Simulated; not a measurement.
TlF (started from an entry of an open crystallographic database), relaxed with r2SCAN+rVV10, was run in a plane-wave code under altered settings. All numbers are computed, without spin polarisation but where a row says otherwise.

```xyz
2
Lattice="0.0000 2.7564 2.7565 2.7561 0.0000 2.7565 2.7561 2.7564 0.0000" Properties=species:S:1:pos:R:3 pbc="T T T"
Tl    0.0000    0.0000    0.0000
F     2.7561    2.7564    2.7565
```

The base run's other keys:
```yaml
kpoints:
  mp_grid: { grid: [4, 4, 4] }
hamiltonian:
  xc: hse06
scf:
  occupations: { method: fixed }
  n_extra_bands: 4
```

It takes 11 iterations with 869 plane waves at 420 eV and 18 k points, and leaves a mean stress of +3.07 GPa. The gap over this mesh is 2.861 eV. It ran on 4 threads of Intel(R) Xeon(R) Platinum 8259CL CPU @ 2.50GHz (Skylake/Cascade Lake) (shared host).

Outcomes, with energy and stress as changes against the base:
```
                                  setting    outcome  ΔF (meV/atom)  Δ mean stress (GPa)  gap on the mesh (eV)  iterations  wall time
PBE hybrid, exx coeff 0.75, omega 0.3 1/Å  converged              –                 -1.0                 4.150          19       15 s
 PBE hybrid, exx coeff 0.2, omega 0.1 1/Å  converged              –                 +0.1                 2.924          11       11 s
                scf.exx.ecutfock_ratio: 4  converged            0.0                  0.0                 2.861          11       14 s
PBE hybrid, exx coeff 0.05, omega 0.1 1/Å  converged              –                 +0.5                 2.175          10       13 s
          scf.mixing.preconditioner: none  converged            0.0                  0.0                 2.861          11        9 s
```
A dash marks a value that wasn't obtained or can't be compared. Stress is positive in compression. The base took 12 s.

- PBE hybrid, exx coeff 0.75, omega 0.3 1/Å. That is 75 % exact exchange, screened with ω = 0.3 1/Å, against HSE06's 25 % screened at 0.208 1/Å. The mean stress moves by -1.0 GPa and the gap on the mesh by +1.288 eV (to 4.150). Totals of different functionals aren't comparable.
- PBE hybrid, exx coeff 0.2, omega 0.1 1/Å. That is 20 % exact exchange, screened with ω = 0.1 1/Å, against HSE06's 25 % screened at 0.208 1/Å. The mean stress moves by +0.1 GPa and the gap on the mesh by +0.062 eV (to 2.924). Totals of different functionals aren't comparable. The program warns that on this mesh the truncation of the exchange isn't bounded, so part of the change can be an error of the mesh.
- PBE hybrid, exx coeff 0.05, omega 0.1 1/Å. That is 5 % exact exchange, screened with ω = 0.1 1/Å, against HSE06's 25 % screened at 0.208 1/Å. The mean stress moves by +0.5 GPa and the gap on the mesh by -0.686 eV (to 2.175). Totals of different functionals aren't comparable. The program warns that on this mesh the truncation of the exchange isn't bounded, so part of the change can be an error of the mesh.

Within 1 meV an atom, 0.1 GPa and 0.005 eV of the base stay: scf.exx.ecutfock_ratio: 4; scf.mixing.preconditioner: none.

Spin-orbit coupling is left out; in compounds of Pb, Bi, Tl or Hg it can lower a gap by up to about 1 eV, split its edges or invert the bands.

The program warns that its thresholds are loose for a hybrid's stress.

The meshes of the hybrids are coarse, so their gaps aren't converged to the digits shown.
